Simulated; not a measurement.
# Electric field gradients in H$_{5}$PbCBr$_{3}$N$_{2}$

These are results of DFT PBEsol, scalar-relativistic, plane waves, PAW, not measurements. Cutoff 420 eV, 6×6×6 k-points (Γ-centred), fixed occupations. No spin polarisation.

Relaxed structure:
```yaml
crystal:
  lattice:
    - [6.04363, 0.00000, 0.00000]
    - [0.00000, 6.08731, 0.00000]
    - [0.00000, 0.00000, 5.87279]
  atoms:
    - { symbol: H, position: [0.50000, 0.71419, 0.26042] }
    - { symbol: H, position: [0.50000, 0.28581, 0.26042] }
    - { symbol: H, position: [0.50000, 0.50000, 0.72030] }
    - { symbol: H, position: [0.50000, 0.17405, 0.53697] }
    - { symbol: H, position: [0.50000, 0.82595, 0.53697] }
    - { symbol: Pb, position: [0.00000, 0.00000, 0.94028] }
    - { symbol: C, position: [0.50000, 0.50000, 0.53373] }
    - { symbol: Br, position: [0.00000, 0.50000, 0.95053] }
    - { symbol: Br, position: [0.00000, 0.00000, 0.44035] }
    - { symbol: Br, position: [0.50000, 0.00000, 0.92220] }
    - { symbol: N, position: [0.50000, 0.30883, 0.43317] }
    - { symbol: N, position: [0.50000, 0.69117, 0.43317] }
```

Spin–orbit coupling is left out, which matters for gradients at heavy nuclei.

Problem. Give V_zz (10²¹ V/m²) and the asymmetry η at each distinct site.

Solution.
```csv
atom,V_zz,η
H (atom 1),3.34,0.15
H (atom 3),2.61,0.09
H (atom 4),3.38,0.18
Pb (atom 6),12.83,0.92
C (atom 7),3.48,0.71
Br (atom 8),25.29,0.35
Br (atom 9),26.03,0.34
Br (atom 10),15.16,0.40
N (atom 11),-6.16,0.24
```

Whether H5PbCBr3N2 exists in this form wasn't checked.

Cost: 1 run of about 1.6 core-minutes, on AMD EPYC 7B13 (Zen 3) (shared hosts).